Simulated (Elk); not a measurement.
Deep levels in TmSe

```
CELL_PARAMETERS angstrom
0.00000 2.82000 2.82000
2.82000 0.00000 2.82000
2.82000 2.82000 0.00000
ATOMIC_POSITIONS crystal
Tm 0.50000 0.50000 0.50000
Se 0.00000 0.00000 0.00000
```

Atoms are numbered in the order listed.

The cell comes from COD entry 1538171, which wasn't checked; take it as a given geometry.

Where the f shell is localised, expect the real compound to differ from this run without U.

Runs of this kind can end on a higher state of the open shell or of the magnetic order, so this needn't be the ground state of the method.

Theory: DFT, PBE, all-electron APW+lo, Dirac cores, scalar-relativistic bands (Elk 11.2.3 with local patches).

Sampling and basis: a Γ-centred 9×9×9 k mesh, Fermi–Dirac smearing of 0.0272 eV, R·Kmax = 8 on the mean sphere radius, lmax = 10, spin-polarised from start moments Tm1 up, ending with a cell moment of 1.14 μB; no run of a second program bears this one out, and levels, gaps and moments can depend on Elk's basis and start.

Levels are Kohn–Sham eigenvalues in eV below the Fermi level. Cores are solved by the Dirac equation on point nuclei, without Breit or QED terms; the bands are scalar-relativistic. These are initial-state values: measured binding energies are usually larger (except deep s levels of the heaviest atoms), while splittings and shifts carry over better.

Tm1 (sphere radius 2.64 bohr, 67.17 e inside): 1s 59217.8, 2s 9983.5, 2p1/2 9514.8, 2p3/2 8534.5, 3s 2242.5, 3p1/2 2036.4, 3p3/2 1829.42, 3d3/2 1478.34, 3d5/2 1433.11, 4s 440.24, 4p1/2 357.40, 4p3/2 310.63, 4d3/2 174.43, 4d5/2 165.91

Problem. List the core levels of Se2.

Solution. 1s 12496.2, 2s 1601.68, 2p1/2 1436.33, 2p3/2 1394.57, 3s 208.66, 3p1/2 152.13, 3p3/2 146.26.

Problem. What are the spin–orbit splittings of the core shells of Tm1?

Solution. 2p 980.3 eV, 3p 207.0 eV, 3d 45.2 eV, 4p 46.8 eV, 4d 8.5 eV.

The Elk run behind this (2 atoms in its input) took 4.9 min of wall time on one thread (processor not recorded).
